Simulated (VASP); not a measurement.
# LiHF2 (R-3m) in VASP: a series of runs

Aim: see how the results for LiHF2 move with the level of theory and the settings. Levels: PBE, r2SCAN. Tasks: single point.

All numbers are computed with VASP 6.6.1; they aren't measurements. Logs are shortened: lines on timing, memory, paths and dates and some standing lists are left out, and cuts for length are marked.

## (1) The crystal as given

The structure is trigonal, space group R-3m (No. 166). The conventional cell has a = 2.934 Å, b = 2.934 Å, c = 13.100 Å, α = 90.00°, β = 90.00°, γ = 120.00°. Li (site symmetry -3m) is surrounded by 6 F at 1.99 Å. H (site symmetry -3m) is surrounded by 2 F at 1.14 Å. Around F (site symmetry 3m) lie 1 H at 1.14 Å.

The cell comes from a database or a generator and needn't be the stable form of this composition.

## (2) Single point, PBE

INCAR reads:

```
ALGO = Fast ; EDIFF = 1E-6
ENCUT = 520 ; GGA = PE
ISIF = 2 ; ISMEAR = 0
LASPH = True ; LCHARG = False
LREAL = False ; LWAVE = False
NBANDS = 17 ; NELM = 80
PREC = Accurate ; SIGMA = 0.1
```

KPOINTS reads:

```
k-points
0
Gamma
  6 6 6
```

POSCAR reads:

```
LiHF2
1.0
    1.4669835874      0.8469633691      4.3666887241
   -1.4669835874      0.8469633691      4.3666887241
    0.0000000000     -1.6939267382      4.3666887241
Li H F
1 1 2
Direct
    0.0000000000      0.0000000000      0.0000000000
    0.5000000000      0.5000000000      0.5000000000
    0.4133018800      0.4133018800      0.4133018800
    0.5866981200      0.5866981200      0.5866981200
```

Potentials or basis: VASP PAW PBE potentials, release 64 (Li_sv, H, F).

Command:

```bash
$ cat potpaw_PBE.64/Li_sv/POTCAR potpaw_PBE.64/H/POTCAR potpaw_PBE.64/F/POTCAR > POTCAR
$ mpirun -np 1 vasp_std > vasp.out
```

OUTCAR:

```text
EDIFF = 1E-6
   ENCUT = 520
   GGA = PE
   ISIF = 2
   ISMEAR = 0
   LASPH = True
   LREAL = False
   NELM = 80
   PREC = Accurate

 ion  position               nearest neighbor table
   1  0.000  0.000  0.000-   4 1.99   4 1.99   3 1.99   3 1.99   4 1.99   3 1.99
   2  0.500  0.500  0.500-   3 1.14   4 1.14
   3  0.413  0.413  0.413-   2 1.14   1 1.99   1 1.99   1 1.99
   4  0.587  0.587  0.587-   2 1.14   1 1.99   1 1.99   1 1.99

  LATTYP: Found a trigonal (rhomboedric) cell.
 ALAT       =     4.6837333621
 COS(alpha) =     0.8038012759

  Lattice vectors:

 A1 = (   1.4669835874,   0.8469633691,   4.3666887241)
 A2 = (  -1.4669835874,   0.8469633691,   4.3666887241)
 A3 = (   0.0000000000,  -1.6939267382,   4.3666887241)

Analysis of symmetry for initial positions (statically):
=====================================================================
 Subroutine PRICEL returns:
 Original cell was already a primitive cell.

 Routine SETGRP: Setting up the symmetry group for a
 trigonal (rhombohedral) supercell.

 Subroutine GETGRP returns: Found 12 space group operations
 (whereof 12 operations were pure point group operations)
 out of a pool of 12 trial point group operations.

The static configuration has the point symmetry D_3d.

Analysis of symmetry for dynamics (positions and initial velocities):
=====================================================================
 Subroutine PRICEL returns:
 Original cell was already a primitive cell.

 Routine SETGRP: Setting up the symmetry group for a
 trigonal (rhombohedral) supercell.

 Subroutine GETGRP returns: Found 12 space group operations
 (whereof 12 operations were pure point group operations)
 out of a pool of 12 trial point group operations.

The dynamic configuration has the point symmetry D_3d.

 Subroutine INISYM returns: Found 12 space group operations
 (whereof 12 operations are pure point group operations),
 and found     1 'primitive' translations

----------------------------------------------------------------------------------------

                                     Primitive cell

  volume of cell :      32.5532

  direct lattice vectors                    reciprocal lattice vectors
     1.466983587  0.846963369  4.366688724     0.340835442  0.196781434  0.076335492
[... 91 lines left out ...]
   LREAL  =      F    real-space projection
   EDIFFG = 0.1E-04   stopping-criterion for IOM
   NSW    =      0    number of steps for IOM
   IBRION =     -1    ionic relax: 0-MD 1-quasi-New 2-CG
   NFREE  =      0    steps in history (QN), initial steepest desc. (CG)
   ISIF   =      2    stress and relaxation
   ISYM   =      2    0-nonsym 1-usesym 2-fastsym
   POTIM  = 0.5000    time-step for ionic-motion
   TEBEG  =    0.0;   TEEND  =   0.0 temperature during run
   PSTRESS=    0.0 pullay stress
   NELECT =      18.0000    total number of electrons
   NUPDOWN=      -1.0000    fix difference up-down
   EMIN   =  10.00;   EMAX   =-10.00  energy-range for DOS
   EFERMI =   0.00;   METHOD = LEGACY
   ISMEAR =     0;   SIGMA  =   0.10  broadening in eV -4-tet -1-fermi 0-gaus
   EFERMI_NEDOS =   21; number of points for ismear=-14 and -15
   IALGO  =     68    algorithm
   IMIX   =      4    mixing-type and parameters
     AMIX     =   0.40;   BMIX     =  1.00
     AMIX_MAG =   1.60;   BMIX_MAG =  1.00
  volume/ion in A,a.u.               =       8.14        54.92
  Fermi-wavevector in a.u.,A,eV,Ry     =   1.343697  2.539218 24.565598  1.805520
  Thomas-Fermi vector in A             =   2.471750
   LORBIT       =      0    0 simple, 1 ext, 2 COOP (PROOUT), +10 PAW based schemes
   GGA     = PE    functional components
   LHFCALC =     F    Hartree Fock is set to
   AEXX    =    0.0000 exact exchange contribution
   IVDW    =     0    specifies the selected vdW correction
   LEPSILON=     F    determine dielectric tensor
   LRPA    =     F    only Hartree local field effects (RPA)
 non-spin polarized calculation
 RMM-DIIS sequential band-by-band and
 Gauss-broadening in eV      SIGMA  =   0.10
  energy-cutoff  :      520.00
  volume of cell :       32.55
 maximum number of plane-waves:       904
   NGX = 17   NGY = 17   NGZ = 17

 number of electron      17.9999999 magnetization

 Free energy of the ion-electron system (eV)
  ---------------------------------------------------
  ext. energy  EPLUGINS =         0.00000000
  ---------------------------------------------------
  free energy    TOTEN  =       -18.18709367 eV

  energy without entropy =      -18.18709367  energy(sigma->0) =      -18.18709367

 E-fermi :  -2.0391     XC(G=0):  -9.2372

 val. band max:       -2.6142274697   @ k =   0.5000   0.5000   0.5000
 cond. band min:       5.8205352668   @ k =   0.0000   0.0000   0.0000
 fundamental gap:      8.4347627365
 Fermi energy:        -2.0391179870

 k-point     1 :       0.0000    0.0000    0.0000
  band No.  band energies     occupation
      1     -43.1179      2.00000
      2     -23.7539      2.00000
      3     -22.2750      2.00000
      4      -8.3928      2.00000
      5      -3.0175      2.00000
      6      -3.0175      2.00000
[... 457 lines left out ...]
      4      -7.4084      2.00000
      5      -4.8986      2.00000
      6      -4.3154      2.00000
[... 9 lines left out ...]
     16      17.3838      0.00000
     17      20.2586      0.00000

 [... further k-points ...]

------------------------ aborting loop because EDIFF is reached ----------------------------------------

  FORCE on cell =-STRESS in cart. coord.  units (eV):
  Direction    XX          YY          ZZ          XY          YZ          ZX
  --------------------------------------------------------------------------------------
  -------------------------------------------------------------------------------------
  Total        0.7618881      0.7618881      1.1741604      0.0000000      0.0000000      0.0000000
  in kB       37.4980280     37.4980280     57.7889266      0.0000000      0.0000000      0.0000000
  external PRESSURE =      44.2616609 kB  Pullay stress =       0.0000000 kB

 VOLUME and BASIS-vectors are now :
 -----------------------------------------------------------------------------
  energy-cutoff  :      520.00
  volume of cell :       32.55
      direct lattice vectors                 reciprocal lattice vectors
     1.466983587  0.846963369  4.366688724     0.340835442  0.196781434  0.076335492
    -1.466983587  0.846963369  4.366688724    -0.340835442  0.196781434  0.076335492
     0.000000000 -1.693926738  4.366688724     0.000000000 -0.393562869  0.076335492

 POSITION                                       TOTAL-FORCE (eV/Angst)
 -----------------------------------------------------------------------------------
      0.00000      0.00000      0.00000        -0.000000      0.000000     -0.000000
      0.00000      0.00000      6.55003         0.000000      0.000000      0.000000
      0.00000      0.00000      5.41428        -0.000000      0.000000     -0.117862
      0.00000      0.00000      7.68578        -0.000000     -0.000000      0.117862
 -----------------------------------------------------------------------------------
    total drift:                                0.000000     -0.000000      0.000000

  FREE ENERGIE OF THE ION-ELECTRON SYSTEM (eV)
  ---------------------------------------------------
  free  energy   TOTEN  =       -18.1870936706 eV

  energy  without entropy=      -18.1870936706  energy(sigma->0) =      -18.18709367
```

OSZICAR:

```text
N       E                     dE             d eps       ncg     rms          rms(c)
DAV:   1     0.836998550737E+02    0.83700E+02   -0.96317E+03  1088   0.106E+03
DAV:   2    -0.155097120430E+02   -0.99210E+02   -0.96867E+02  1409   0.253E+02
DAV:   3    -0.192420646652E+02   -0.37324E+01   -0.37133E+01  1345   0.447E+01
DAV:   4    -0.193455023319E+02   -0.10344E+00   -0.10336E+00  1291   0.788E+00
DAV:   5    -0.193482107860E+02   -0.27085E-02   -0.27084E-02  1280   0.112E+00    0.653E+00
RMM:   6    -0.182092498006E+02    0.11390E+01   -0.21493E+00  1207   0.102E+01    0.200E+00
RMM:   7    -0.181849967205E+02    0.24253E-01   -0.13412E-01  1384   0.277E+00    0.137E+00
RMM:   8    -0.181876688906E+02   -0.26722E-02   -0.49443E-02  1340   0.182E+00    0.327E-01
RMM:   9    -0.181869216140E+02    0.74728E-03   -0.11297E-02  1492   0.754E-01    0.135E-01
RMM:  10    -0.181870262191E+02   -0.10461E-03   -0.10618E-03  1482   0.260E-01    0.155E-02
RMM:  11    -0.181870794720E+02   -0.53253E-04   -0.28910E-04  1629   0.139E-01    0.320E-02
RMM:  12    -0.181870834625E+02   -0.39906E-05   -0.13106E-04  1646   0.774E-02    0.193E-03
RMM:  13    -0.181870895046E+02   -0.60421E-05   -0.40873E-05  1643   0.400E-02    0.108E-03
RMM:  14    -0.181870919510E+02   -0.24464E-05   -0.18250E-05  1507   0.248E-02    0.519E-04
RMM:  15    -0.181870931406E+02   -0.11895E-05   -0.86414E-06  1364   0.162E-02    0.474E-04
RMM:  16    -0.181870936706E+02   -0.52999E-06   -0.37092E-06  1138   0.102E-02
   1 F= -.18187094E+02 E0= -.18187094E+02  d E =-.278549E-17
```

stdout:

```text
POSCAR found type information on POSCAR LiH F
 POSCAR found :  3 types and       4 ions
 scaLAPACK will be used
 LDA part: xc-table for (Slater+PW92), standard interpolation
 POSCAR, INCAR and KPOINTS ok, starting setup
 FFT: planning ... GRIDC
 FFT: planning ... GRID_SOFT
 FFT: planning ... GRID
 WAVECAR not read
 entering main loop
WARNING in EDDRMM: call to ZHEGV failed, returncode =   6  3     13
```

Wall time 42 s (1 thread of Intel Xeon Platinum 8375C at 2.90GHz (Ice Lake), shared host); peak memory 0.19 GiB.

What came out:

| Property | Result |
| --- | --- |
| Free energy | -18.1871 eV |
| Largest force | 0.118 eV/Å |
| Band gap on the k mesh | 8.43 eV, indirect (least direct gap 8.64 eV) |

Forces on the atoms (eV/Å):
```
Li   0.000  0.000  0.000
H    0.000  0.000  0.000
F    0.000  0.000 -0.118
F    0.000  0.000  0.118
```

Caveat: the cutoff is under 1.25 times the usual one of these potentials, so pressure, stress and relaxed cells hold a basis-set (Pulay) error. Expect the measured gap to be larger: semilocal functionals such as PBE lack the derivative discontinuity.

## (3) Single point, r2SCAN

POSCAR is that of step 2.

INCAR.step1 reads:

```
PREC = Accurate ; ENCUT = 520
ISMEAR = 0 ; SIGMA = 0.1
LREAL = F ; LASPH = T
NELM = 60 ; NBANDS = 17
GGA = PE ; ALGO = Normal
EDIFF = 1E-4 ; LWAVE = T
LCHARG = F
```

INCAR.step2 reads:

```
PREC = Accurate ; ENCUT = 520
EDIFF = 1E-6 ; ISMEAR = 0
SIGMA = 0.1 ; LREAL = F
LASPH = T ; NELM = 60
ALGO = Normal ; ISIF = 2
LWAVE = F ; LCHARG = F
METAGGA = R2SCAN ; LMIXTAU = T
NBANDS = 17 ; ISTART = 1
```

KPOINTS reads:

```
regular mesh
0
Gamma
  3 3 3
```

Potentials or basis: VASP PAW PBE potentials, release 64 (Li_sv, H, F).

Command:

```bash
$ cat potpaw_PBE.64/Li_sv/POTCAR potpaw_PBE.64/H/POTCAR potpaw_PBE.64/F/POTCAR > POTCAR
$ cp INCAR.step1 INCAR
$ mpirun -np 1 vasp_std > vasp.out
$ cp INCAR.step2 INCAR
$ mpirun -np 1 vasp_std > vasp.out
```

It took 28 s on 1 thread of Intel Xeon Platinum 8375C at 2.90GHz (Ice Lake), shared host; peak memory 0.2 GiB.

Results (log left out):

```yaml
Free_energy: -21.9237 eV
Largest_force: 0.017 eV/Å
Band_gap_on_the_k_mesh: 9.30 eV, indirect (least direct gap 9.47 eV)
```

Forces on the atoms (eV/Å):
```
Li   0.000  0.000  0.000
H    0.000  0.000  0.000
F    0.000  0.000 -0.017
F    0.000  0.000  0.017
```

Levels at points of the mesh, in eV from the valence-band top:
| k point | band 7 | band 8 | band 9 | band 10 | band 11 | band 12 |
| --- | --- | --- | --- | --- | --- | --- |
| (0.00, 0.00, 0.00) | -0.17 | -0.17 | -0.17 | 9.30 | 14.35 | 18.58 |

Caveat: the k mesh is coarse (spacing up to 0.84 Å⁻¹), so the values aren't converged; the cutoff is under 1.25 times the usual one of these potentials, so pressure, stress and relaxed cells hold a basis-set (Pulay) error; the PAW data sets were made with another functional, which shifts forces and pressure a little; an odd mesh through Γ misses points on the zone boundary, where band edges often lie.
